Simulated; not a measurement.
# SiC (Moissanite 3C) (F-43m): further runs

One crystal, SiC (Moissanite 3C), is run at these levels: BLYP, r2SCAN+D3(BJ), BPBE, PBE; tasks: relaxation of cell and atoms, single point.

Program: an electronic-structure code. These are calculated values, not measurements. Logs are shortened: lines on timing, memory, paths and dates and some standing lists are left out, and cuts for length are marked.

**Experimental background.**

“Insight into the structural, elastic and electronic properties of a new orthorhombic 6O-SiC polytype”, 2020, pmc:7200658 quotes, for a bulk crystal of SiC: band gap 2.4 eV (indirect).

The results are compared with them further down.

### Step 1. The structure

Symmetry: F-43m, No. 216, cubic system. The conventional cell has a = 4.358 Å, b = 4.358 Å, c = 4.358 Å, α = 90.00°, β = 90.00°, γ = 90.00°. Si (site symmetry -43m) has 4 C at 1.89 Å as nearest neighbours. C (site symmetry -43m) is surrounded by 4 Si at 1.89 Å.

### Step 2. Relaxation of cell and atoms, BLYP

The input, input.yaml:

```yaml
crystal:
  lattice:
    - [0.0, 2.179, 2.179]
    - [2.179, 0.0, 2.179]
    - [2.179, 2.179, 0.0]
  atoms:
    - { symbol: Si, position: [0.0, 0.0, 0.0] }
    - { symbol: C, position: [0.75, 0.75, 0.75] }
hamiltonian:
  xc: blyp
  pseudopotentials: { kind: paw }
kpoints:
  mp_grid: { grid: [10, 10, 10] }
scf:
  occupations: { method: fermi_dirac, width: 0.05 }
output:
  forces: true
  stress: true
relax:
  f_tol: 0.01
  max_steps: 40
  cell: { stress_tol: 0.05 }
```

Potentials or basis: built-in PAW.

Launch:

```bash
dft run input.yaml --threads 2 --pin off --max-ram 5120MiB --backend cpu --events-out ev --progress --plain --runs-dir out
```

Output:

```text
Warning: RAYON_NUM_THREADS=2 ignored (pool sized by the plan → 2); use --threads N
Engine: dft, aarch64-unknown-linux-gnu
Pseudopotentials: kind: paw
Pseudopotential: Si, paw, valence charge 4, recommended cutoff 420 eV (normal), Si.paw
Pseudopotential: C, paw, valence charge 4, recommended cutoff 420 eV (normal), C.paw
Functional definition: BLYP
  parameter beta = 0.0042
  parameter a = 0.04918
  parameter b = 0.132
  parameter c = 0.2533
  parameter d = 0.349
  exchange = b88_x(beta = beta)
  correlation = lyp_c(a = a, b = b, c = c, d = d)
Crystal: 2 atoms, lattice volume = 20.692 Å³
Basis set: ecut = 420 eV, 411 PW (Γ), exchange–correlation on 48×48×48 points (8 copies of the dense FFT grid, shifted against one another)
Bands: 8, of which v1, the nominal top of the filled ones, is band 4 counted from 1 (3 counted from 0)
Symmetry: 24 space group operations
Space group: F-43m (ITA 216), of the structure as read, at distance tolerance 2.7e-5 Å
k-points: 47 of 1000 (time reversal used)
Non-local potential: Si, projectors of the file, l = 0: 2, l = 1: 2, l = 2: 2
Non-local potential: C, projectors of the file, l = 0: 2, l = 1: 2, l = 2: 1
PAW form: soft (Blöchl's): semilocal exchange-correlation on the pseudo side does not see the compensation charge
PAW frozen core: Si, regenerated for the run's functional, and the local potential with it (the file was generated under x = pbe(κ = 0.804, μ = 0.2195149727645171), c = pbe(β = 0.06672455060314922))
PAW frozen core: C, regenerated for the run's functional, and the local potential with it (the file was generated under x = pbe(κ = 0.804, μ = 0.2195149727645171), c = pbe(β = 0.06672455060314922))
PAW one-centre angular grid: Si, 110 points (default); XC on 64 Gauss nodes
PAW one-centre angular grid: C, 110 points (default); XC on 64 Gauss nodes
Initial density: superposition of atomic densities (neutral atoms: chi_scale 0, normalization atom), corrected by the library's trained network
Initial wavefunctions: pseudopotential atomic-orbital guess
Functional: x = b88, c = lyp
SCF iter   1: F=—  HF=-891.538924 eV  |F-HF|=—  |Δ(HF+E_count)|=         —  Δρ=1.48e-2  dr2=4.65e-2  ethr=1.77e-3  ⟨swp⟩=5.6  Hψ=3079  notcnv=0
preconditioner: auto → none  [insulator: Δε(μ)=1.879 eV  Ē_g=14.164 eV  σ=0.050 eV  W_gap=1.00  n_scr=0 (ndim 8)  ℏωp=23.1 eV  f_vac=0.000  D(μ)=0.00/eV (n_scr^D=0)  ε∞_Penn≈3.7]
SCF iter   2: F=—  HF=-891.523646 eV  |F-HF|=—  |Δ(HF+E_count)|=   1.53e-2  Δρ=3.53e-3  dr2=2.88e-3  ethr=5.81e-4  ⟨swp⟩=2.7  Hψ=1028  notcnv=0
SCF iter   3: F=—  HF=-891.522701 eV  |F-HF|=—  |Δ(HF+E_count)|=   9.44e-4  Δρ=1.30e-3  dr2=3.29e-4  ethr=3.60e-5  ⟨swp⟩=2.1  Hψ=560  notcnv=0
SCF iter   4: F=—  HF=-891.522600 eV  |F-HF|=—  |Δ(HF+E_count)|=   1.01e-4  Δρ=3.57e-4  dr2=2.35e-5  ethr=4.12e-6  ⟨swp⟩=2.0  Hψ=564  notcnv=0
SCF iter   5: F=—  HF=-891.522593 eV  |F-HF|=—  |Δ(HF+E_count)|=   7.50e-6  Δρ=5.17e-5  dr2=4.94e-7  ethr=2.94e-7  ⟨swp⟩=2.0  Hψ=564  notcnv=0
SCF iter   6: F=-891.522592 eV  HF=-891.522592 eV  |F-HF|=8.26e-10  |Δ(HF+E_count)|=   1.10e-7  Δρ=3.73e-6  dr2=2.48e-9  ethr=1.25e-9  ⟨swp⟩=4.2  Hψ=1139  notcnv=0
SCF 1 converged in 6 iterations: F = -891.522592 eV  dr2 = 2.48e-9
relax step   1: F+E_penalty+E_count = -891.52259249 eV  Δ(F+E_penalty+E_count) = +0.000e0 eV  max|allowed force component| = 3.701e-16 eV/Å  Δτ_max = 0.0000 Å  P = +7.817 GPa  Ω = 20.692 Å³  (6 SCF iters, dr2 threshold 1.00e-7 eV, accepted)
Crystal: 2 atoms, lattice volume = 21.080 Å³
Initial density: handed on by an earlier stage of this run
Initial wavefunctions: those handed on with the density
iter 1 solved again at ethr=8.44e-5 eV; its pass at ethr=3.10e-3 eV (dr2=6.76e-3 eV) is discarded
SCF iter   1: F=—  HF=-891.537636 eV  |F-HF|=—  |Δ(HF+E_count)|=         —  Δρ=5.03e-3  dr2=6.64e-3  ethr=8.44e-5  ⟨swp⟩=1.0  Hψ=3261  notcnv=0
preconditioner: auto → none  [insulator: Δε(μ)=1.651 eV  Ē_g=13.916 eV  σ=0.050 eV  W_gap=1.00  n_scr=0 (ndim 8)  ℏωp=22.9 eV  f_vac=0.000  D(μ)=0.00/eV (n_scr^D=0)  ε∞_Penn≈3.7]
SCF iter   2: F=—  HF=-891.535669 eV  |F-HF|=—  |Δ(HF+E_count)|=   1.97e-3  Δρ=1.40e-3  dr2=3.56e-4  ethr=8.30e-5  ⟨swp⟩=2.3  Hψ=721  notcnv=0
[... 25 lines left out ...]
relax step   4: F+E_penalty+E_count = -891.53892760 eV  Δ(F+E_penalty+E_count) = +2.923e-5 eV  max|allowed force component| = 2.244e-16 eV/Å  Δτ_max = 0.0000 Å  P = +0.005 GPa  Ω = 21.452 Å³  energy of the carried Pulay correction = -1.682e-3 eV  (3 SCF iters, dr2 threshold 7.70e-8 eV, accepted)
Initial wavefunctions: pseudopotential atomic-orbital guess (no wavefunctions were taken with the density)
iter 1 solved again at ethr=1.38e-7 eV; its pass at ethr=3.10e-3 eV (dr2=1.11e-5 eV) is discarded
SCF iter   1: F=—  HF=-891.540891 eV  |F-HF|=—  |Δ(HF+E_count)|=         —  Δρ=1.95e-4  dr2=1.39e-6  ethr=1.38e-7  ⟨swp⟩=2.9  Hψ=4173  notcnv=0
preconditioner: auto → none  [insulator: Δε(μ)=1.727 eV  Ē_g=13.777 eV  σ=0.050 eV  W_gap=1.00  n_scr=0 (ndim 8)  ℏωp=22.7 eV  f_vac=0.000  D(μ)=0.00/eV (n_scr^D=0)  ε∞_Penn≈3.7]
SCF iter   2: F=—  HF=-891.540894 eV  |F-HF|=—  |Δ(HF+E_count)|=   3.60e-6  Δρ=9.50e-5  dr2=3.07e-7  ethr=1.74e-8  ⟨swp⟩=2.6  Hψ=558  notcnv=0
SCF iter   3: F=—  HF=-891.540895 eV  |F-HF|=—  |Δ(HF+E_count)|=   8.38e-7  Δρ=3.06e-5  dr2=5.39e-8  ethr=3.84e-9  ⟨swp⟩=2.5  Hψ=576  notcnv=0
SCF iter   4: F=—  HF=-891.540895 eV  |F-HF|=—  |Δ(HF+E_count)|=   7.30e-8  Δρ=2.50e-6  dr2=2.81e-10  ethr=6.74e-10  ⟨swp⟩=2.0  Hψ=547  notcnv=0
SCF iter   5: F=-891.540895 eV  HF=-891.540895 eV  |F-HF|=9.09e-13  |Δ(HF+E_count)|=  7.91e-10  Δρ=8.27e-8  dr2=3.35e-13  ethr=1.00e-12  ⟨swp⟩=6.0  Hψ=1492  notcnv=0
SCF 5 converged in 5 iterations: F = -891.540895 eV  dr2 = 3.35e-13
relax step   5: F+E_penalty+E_count = -891.54089521 eV  Δ(F+E_penalty+E_count) = -1.968e-3 eV  max|allowed force component| = 1.966e-16 eV/Å  Δτ_max = 0.0000 Å  P = +0.140 GPa  Ω = 21.452 Å³  stress off target by 1.40e-1 GPa  SCF on the basis re-selected at this cell (its energy is not comparable with the rows above)  (5 SCF iters)
basis re-selected at this cell: Δ(F+E_penalty+E_count) = -1.968e-3 eV, ΔP = +0.135 GPa vs the last step (what re-selecting the basis moved, of the pressure what is left beyond the Pulay correction that the steps carried, after the strain that the cell walked since its last selection, with what the two solves' SCF thresholds leave and, on support functions, any second-order correction that the steps lacked; it is no measure of the basis error at this ecutwfc). This SCF's stress stands 1.40e-1 GPa from its target on what of the cell is left free (relax.cell.stress_tol is 5.00e-2 GPa) and its largest allowed force component is 1.97e-16 eV/Å (relax.f_tol is 1.00e-2 eV/Å): not within both, so this SCF does not close the relaxation
Crystal: 2 atoms, lattice volume = 21.467 Å³
iter 1 solved again at ethr=1.14e-7 eV; its pass at ethr=3.10e-3 eV (dr2=9.13e-6 eV) is discarded
SCF iter   1: F=—  HF=-891.540871 eV  |F-HF|=—  |Δ(HF+E_count)|=         —  Δρ=1.82e-4  dr2=8.95e-6  ethr=1.14e-7  ⟨swp⟩=1.0  Hψ=3124  notcnv=0
preconditioner: auto → none  [insulator: Δε(μ)=1.724 eV  Ē_g=13.770 eV  σ=0.050 eV  W_gap=1.00  n_scr=0 (ndim 8)  ℏωp=22.7 eV  f_vac=0.000  D(μ)=0.00/eV (n_scr^D=0)  ε∞_Penn≈3.7]
SCF iter   2: F=—  HF=-891.540869 eV  |F-HF|=—  |Δ(HF+E_count)|=   1.75e-6  Δρ=5.28e-5  dr2=5.26e-7  ethr=1.12e-7  ⟨swp⟩=2.4  Hψ=540  notcnv=0
SCF iter   3: F=-891.540869 eV  HF=-891.540869 eV  |F-HF|=9.10e-9  |Δ(HF+E_count)|=   1.58e-7  Δρ=1.45e-5  dr2=4.03e-8  ethr=6.13e-10  ⟨swp⟩=4.7  Hψ=1171  notcnv=0
SCF 6 converged in 3 iterations: F = -891.540869 eV  dr2 = 4.03e-8
relax step   6: F+E_penalty+E_count = -891.54086900 eV  Δ(F+E_penalty+E_count) = +2.622e-5 eV  max|allowed force component| = 2.035e-16 eV/Å  Δτ_max = 0.0000 Å  P = +0.002 GPa  Ω = 21.467 Å³  energy of the carried Pulay correction = -3.280e-5 eV  (3 SCF iters, dr2 threshold 4.90e-8 eV, accepted)
iter 1 solved again at ethr=1.62e-7 eV; its pass at ethr=3.10e-3 eV (dr2=1.30e-5 eV) is discarded
SCF iter   1: F=—  HF=-891.540868 eV  |F-HF|=—  |Δ(HF+E_count)|=         —  Δρ=1.45e-5  dr2=4.07e-8  ethr=1.62e-7  ⟨swp⟩=2.9  Hψ=4176  notcnv=0
preconditioner: auto → none  [insulator: Δε(μ)=1.727 eV  Ē_g=13.770 eV  σ=0.050 eV  W_gap=1.00  n_scr=0 (ndim 8)  ℏωp=22.7 eV  f_vac=0.000  D(μ)=0.00/eV (n_scr^D=0)  ε∞_Penn≈3.7]
SCF iter   2: F=—  HF=-891.540869 eV  |F-HF|=—  |Δ(HF+E_count)|=   1.16e-6  Δρ=6.88e-6  dr2=7.58e-9  ethr=5.08e-10  ⟨swp⟩=1.9  Hψ=470  notcnv=0
SCF iter   3: F=—  HF=-891.540869 eV  |F-HF|=—  |Δ(HF+E_count)|=  1.86e-10  Δρ=1.08e-6  dr2=2.91e-10  ethr=9.47e-11  ⟨swp⟩=2.0  Hψ=564  notcnv=0
SCF iter   4: F=—  HF=-891.540869 eV  |F-HF|=—  |Δ(HF+E_count)|=  3.31e-11  Δρ=4.26e-7  dr2=2.24e-11  ethr=3.63e-12  ⟨swp⟩=2.4  Hψ=538  notcnv=0
SCF iter   5: F=-891.540869 eV  HF=-891.540869 eV  |F-HF|=1.14e-13  |Δ(HF+E_count)|=  6.82e-12  Δρ=7.85e-8  dr2=7.23e-13  ethr=1.00e-12  ⟨swp⟩=5.0  Hψ=1300  notcnv=0
SCF 7 converged in 5 iterations: F = -891.540869 eV  dr2 = 7.23e-13
relax step   7: F+E_penalty+E_count = -891.54086900 eV  Δ(F+E_penalty+E_count) = -3.574e-9 eV  max|allowed force component| = 1.388e-16 eV/Å  Δτ_max = 0.0000 Å  P = +0.002 GPa  Ω = 21.467 Å³  stress off target by 1.85e-3 GPa  SCF on the basis re-selected at this cell (its energy is not comparable with the rows above)  (5 SCF iters)
basis re-selected at this cell: Δ(F+E_penalty+E_count) = -3.574e-9 eV, ΔP = -0.000 GPa vs the last step (what re-selecting the basis moved, of the pressure what is left beyond the Pulay correction that the steps carried, after the strain that the cell walked since its last selection, with what the two solves' SCF thresholds leave and, on support functions, any second-order correction that the steps lacked; it is no measure of the basis error at this ecutwfc). This SCF's stress stands 1.85e-3 GPa from its target on what of the cell is left free (relax.cell.stress_tol is 5.00e-2 GPa) and its largest allowed force component is 1.39e-16 eV/Å (relax.f_tol is 1.00e-2 eV/Å): within both
SCF converged after 5 iterations
Free energy (F): -891.540869 eV
Harris-Foulkes:  -891.540869 eV  (|F-HF|=1.14e-13)
Internal energy: -891.540869 eV  (E = F + TS)
E sigma→0 (E₀):  -891.540869 eV
Fermi energy:    10.295055 eV
--- Per-component energies (eV) ---
  E_band       = 29.552406
  E_kinetic    = 135.279460
  E_local      = -110.678240  (includes V_loc(G=0)·N_el)
  E_nonlocal   = 53.253478
  E_hartree    = 33.760445
  E_xc         = -103.036110
  E_vxc        = -105.876935  (∫ρ·V_xc dr)
  E_paw        = -618.820613  (= ΣΔE_a)
  E_vpaw       = -9.946254  (= ΣTr[D̂ρ^β])
  E_aug_tail   = 0.000013  (compensation charges beyond the density's cutoff)
  E_ewald      = -281.315405
  E_core_change = 0.016102  (= ΣΔE_core)
  E_smearing   = -0.000000  (= −TS)
  E_closure    = -0.000000  (closes the sum)
  Σ components = -891.540869   (vs F -891.540869, Δ=0.00e0)
--- Forces (eV/Å), atoms counted from 1 ---
  atom   1  Si    -0.00000000     0.00000000     0.00000000
  atom   2  C     -0.00000000    -0.00000000    -0.00000000
  max |Σ_I F_I| component: 1.30e-16 eV/Å
--- Stress (GPa, compression-positive) ---
        0.001848       0.000000       0.000000
       -0.000000       0.001848       0.000000
        0.000000       0.000000       0.001848
  P = ⅓ Tr σ = 0.0018 GPa (0.018 kbar)
--- Relaxed structure (5 steps of the walk, 5 accepted, 2 SCFs on fresh bases) ---
  F+E_penalty+E_count = -891.54086900 eV   max|allowed force component| = 1.388e-16 eV/Å   (the final SCF, on the basis selected at the relaxed cell)
  cell:  # Å, volume = 21.4668 Å³
    - [7.625476361990296e-34, 2.2058651800844786, 2.2058651800844786]
    - [2.2058651800844786, 5.20199003884433e-33, 2.2058651800844786]
    - [2.2058651800844786, 2.2058651800844786, 5.662165825565213e-33]
  atoms:
    - { symbol: Si, position: [6.592119092192809e-34, -7.328668711432229e-34, -7.402323673356171e-34] }
    - { symbol: C, position: [0.7499999999999999, 0.7499999999999999, 0.7499999999999999] }
```

Run time: 4 s. Hardware: 2 threads of Arm Neoverse V1, shared host; peak memory 0.27 GiB.

Results:

- Free energy: -891.5409 eV
- Relaxed volume: 10.73 Å³/atom
- Relaxed cell: a = 3.120 Å, b = 3.120 Å, c = 3.120 Å, α = 60.00°, β = 60.00°, γ = 60.00°
- Space group after relaxing (to 0.05 Å): F-43m (No. 216)
- Energy gained by relaxing: 9.1 meV/atom
- Ionic steps: 7
- Pressure after relaxing: 0.0 GPa
- Band gap on the k mesh: 1.73 eV

The path:
```
step  energy change (eV)  largest force (eV/Å)  volume (Å³)
   1              0.0000                0.0000        20.69
   2             -0.0130                0.0000        21.08
   3             -0.0164                0.0000        21.43
   4             -0.0163                0.0000        21.45
   5             -0.0183                0.0000        21.45
   6             -0.0183                0.0000        21.47
   7             -0.0183                0.0000        21.47
```

Final structure:
```cif
data_structure
_symmetry_space_group_name_H-M 'P 1'
_symmetry_Int_Tables_number 1
_cell_length_a 3.1196
_cell_length_b 3.1196
_cell_length_c 3.1196
_cell_angle_alpha 60.000
_cell_angle_beta 60.000
_cell_angle_gamma 60.000
_cell_volume 21.47
loop_
_atom_site_label
_atom_site_type_symbol
_atom_site_fract_x
_atom_site_fract_y
_atom_site_fract_z
_atom_site_occupancy
Si1 Si 0.00000 0.00000 0.00000 1
C1 C 0.75000 0.75000 0.75000 1
```

Caveat: the plane-wave basis is chosen anew once the cell has moved, so the energies of steps on either side of that aren't comparable; the pressure holds a Pulay correction of +0.4 GPa for the finite cutoff; the PAW data sets come from PBE, with cores solved anew for the run's functional, which leaves a small shift of forces and pressure.

(Continued in part 2 of 2.)
